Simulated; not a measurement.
AgBiS2: levels along high-symmetry lines

```xyz
4
Lattice="2.0249 1.1691 6.3697 -2.0249 1.1691 6.3697 0.0000 -2.3381 6.3697" Properties=species:S:1:pos:R:3 pbc="T T T"
Ag    0.0000    0.0000    9.5545
Bi    0.0000    0.0000    0.0000
S     0.0000    0.0000    4.7277
S     0.0000    0.0000   14.3814
```

Atoms are numbered in the order listed.

Structure from Materials Project entry mp-29678 (possibly hypothetical), not relaxed further.

No spin–orbit coupling, which matters for the heavy atoms here.

Theory: DFT, PBEsol, all-electron LAPW, scalar-relativistic.

Numerical set-up: a Γ-centred 8×8×8 k mesh, Fermi–Dirac smearing of 0.03 eV, basis error target 0.5 meV/atom, no spin polarisation.

Points in fractions of the reciprocal vectors of this cell: Γ (0, 0, 0), T (0.5, 0.5, 0.5), H2 (0.811, 0.189, 0.5), H0 (0.5, -0.189, 0.189), L (0.5, 0, 0), S0 (0.345, -0.345, 0), S2 (0.655, 0, 0.345), F (0.5, 0, 0.5). The path joins them by straight lines in the order Γ–T–H2–H0–L–Γ–S0–S2–F; legs that retrace an earlier one aren't tabulated. Energies are in eV from the top of the valence band.

(1) Metal or insulator at this level of theory?

(2) Tabulate bands 40 to 45, counted from the lowest band of the run, along the path.

Results:

(1) An insulator or semiconductor: gap 0.40 eV, indirect from the line Γ–S0 (0.345, -0.345, 0) to T (0.5, 0.5, 0.5).

(2) 
| k (1/Å) | point | band 40 | band 41 | band 42 | band 43 | band 44 | band 45 |
| --- | --- | --- | --- | --- | --- | --- | --- |
| 0.00 | Γ | -1.88 | -0.73 | -0.73 | 0.62 | 1.82 | 1.82 |
| 0.07 |  | -1.81 | -0.76 | -0.76 | 0.61 | 1.85 | 1.85 |
| 0.14 |  | -1.63 | -0.83 | -0.83 | 0.59 | 1.94 | 1.94 |
| 0.21 |  | -1.42 | -0.94 | -0.94 | 0.55 | 2.07 | 2.07 |
| 0.28 |  | -1.21 | -1.06 | -1.06 | 0.50 | 2.21 | 2.21 |
| 0.35 |  | -1.19 | -1.19 | -1.03 | 0.46 | 2.35 | 2.35 |
| 0.42 |  | -1.30 | -1.30 | -0.91 | 0.42 | 2.44 | 2.44 |
| 0.49 | T | -1.35 | -1.35 | -0.86 | 0.40 | 2.48 | 2.48 |
| 0.63 |  | -1.50 | -1.23 | -0.40 | 0.77 | 2.27 | 2.46 |
| 0.77 |  | -1.52 | -1.30 | -0.22 | 1.48 | 2.19 | 2.33 |
| 0.91 |  | -1.57 | -1.53 | -0.64 | 1.69 | 2.37 | 2.57 |
| 1.04 |  | -1.84 | -1.79 | -1.13 | 1.23 | 2.81 | 3.00 |
| 1.18 |  | -2.20 | -2.00 | -1.33 | 0.92 | 3.18 | 3.22 |
| 1.32 |  | -1.93 | -1.92 | -1.19 | 0.95 | 3.21 | 3.49 |
| 1.46 | H2 | -2.03 | -1.84 | -0.66 | 1.34 | 2.99 | 3.65 |
| 1.51 |  | -2.08 | -1.82 | -0.61 | 1.43 | 2.91 | 3.65 |
| 1.56 |  | -2.16 | -1.77 | -0.60 | 1.59 | 2.75 | 3.66 |
| 1.61 |  | -2.22 | -1.74 | -0.60 | 1.73 | 2.61 | 3.67 |
| 1.66 |  | -2.22 | -1.74 | -0.60 | 1.73 | 2.61 | 3.67 |
| 1.71 |  | -2.16 | -1.77 | -0.60 | 1.59 | 2.75 | 3.66 |
| 1.76 |  | -2.08 | -1.82 | -0.61 | 1.43 | 2.91 | 3.65 |
| 1.81 | H0 | -2.03 | -1.84 | -0.66 | 1.34 | 2.99 | 3.65 |
| 1.89 |  | -2.15 | -1.82 | -0.32 | 1.69 | 2.79 | 3.49 |
| 1.98 |  | -2.30 | -1.82 | -0.09 | 2.10 | 2.63 | 3.07 |
| 2.06 |  | -2.46 | -1.83 | -0.09 | 2.44 | 2.57 | 2.62 |
| 2.14 |  | -2.61 | -1.85 | -0.35 | 1.90 | 2.80 | 2.88 |
| 2.23 |  | -2.64 | -1.90 | -0.80 | 1.37 | 3.10 | 3.15 |
| 2.31 |  | -2.46 | -1.98 | -1.34 | 0.97 | 3.31 | 3.37 |
| 2.39 | L | -2.12 | -2.08 | -1.75 | 0.83 | 3.37 | 3.48 |
| 2.53 |  | -2.08 | -1.98 | -1.49 | 0.94 | 3.26 | 3.44 |
| 2.66 |  | -1.92 | -1.84 | -1.01 | 1.24 | 2.95 | 3.31 |
| 2.79 |  | -1.74 | -1.67 | -0.64 | 1.41 | 2.65 | 3.07 |
| 2.92 |  | -1.71 | -1.38 | -0.49 | 1.10 | 2.42 | 2.72 |
| 3.05 |  | -1.76 | -1.08 | -0.82 | 0.99 | 1.93 | 2.31 |
| 3.18 |  | -1.54 | -1.22 | -0.84 | 0.94 | 1.65 | 1.96 |
| 3.31 | Γ | -1.88 | -0.73 | -0.73 | 0.62 | 1.82 | 1.82 |
| 3.46 |  | -1.47 | -1.31 | -0.95 | 1.05 | 1.52 | 2.09 |
| 3.61 |  | -1.62 | -1.39 | -0.69 | 1.34 | 1.51 | 2.76 |
| 3.76 |  | -2.26 | -0.93 | -0.22 | 1.56 | 1.89 | 3.11 |
| 3.92 |  | -2.43 | -0.61 | -0.02 | 1.93 | 2.27 | 3.01 |
| 4.07 |  | -2.60 | -0.66 | -0.02 | 2.06 | 2.57 | 3.04 |
| 4.22 |  | -2.67 | -1.11 | -0.21 | 1.90 | 2.69 | 3.40 |
| 4.37 | S0 | -2.23 | -1.74 | -0.60 | 1.76 | 2.59 | 3.67 |
| 4.42 |  | -2.22 | -1.73 | -0.55 | 1.71 | 2.65 | 3.66 |
| 4.47 |  | -2.17 | -1.77 | -0.49 | 1.62 | 2.77 | 3.62 |
| 4.52 |  | -2.11 | -1.82 | -0.45 | 1.56 | 2.85 | 3.59 |
| 4.57 |  | -2.11 | -1.82 | -0.45 | 1.56 | 2.85 | 3.59 |
| 4.61 |  | -2.17 | -1.77 | -0.49 | 1.62 | 2.77 | 3.62 |
| 4.66 |  | -2.22 | -1.73 | -0.55 | 1.71 | 2.65 | 3.66 |
| 4.71 | S2 | -2.23 | -1.74 | -0.60 | 1.76 | 2.59 | 3.67 |
| 4.78 |  | -2.03 | -1.96 | -0.82 | 1.74 | 2.48 | 3.62 |
| 4.85 |  | -2.13 | -1.74 | -1.01 | 1.77 | 2.32 | 3.46 |
| 4.92 |  | -1.81 | -1.75 | -1.01 | 1.85 | 2.10 | 3.24 |
| 4.98 |  | -1.98 | -1.45 | -0.84 | 1.82 | 1.97 | 3.04 |
| 5.05 |  | -2.25 | -1.07 | -0.67 | 1.50 | 2.13 | 2.88 |
| 5.12 |  | -2.44 | -0.76 | -0.55 | 1.20 | 2.29 | 2.80 |
| 5.19 | F | -2.50 | -0.62 | -0.51 | 1.06 | 2.35 | 2.77 |

Run time: the run behind this (4 atoms in its input) needed 2.7 min of wall time on one thread of Arm Neoverse V1, with a peak memory of 0.73 GiB. Launch command: `dft run input.yaml --threads 1 --pin off --max-ram 4096MiB --backend cpu --events-out ev --progress --plain --runs-dir out`. The host was shared, and the program was a development build.
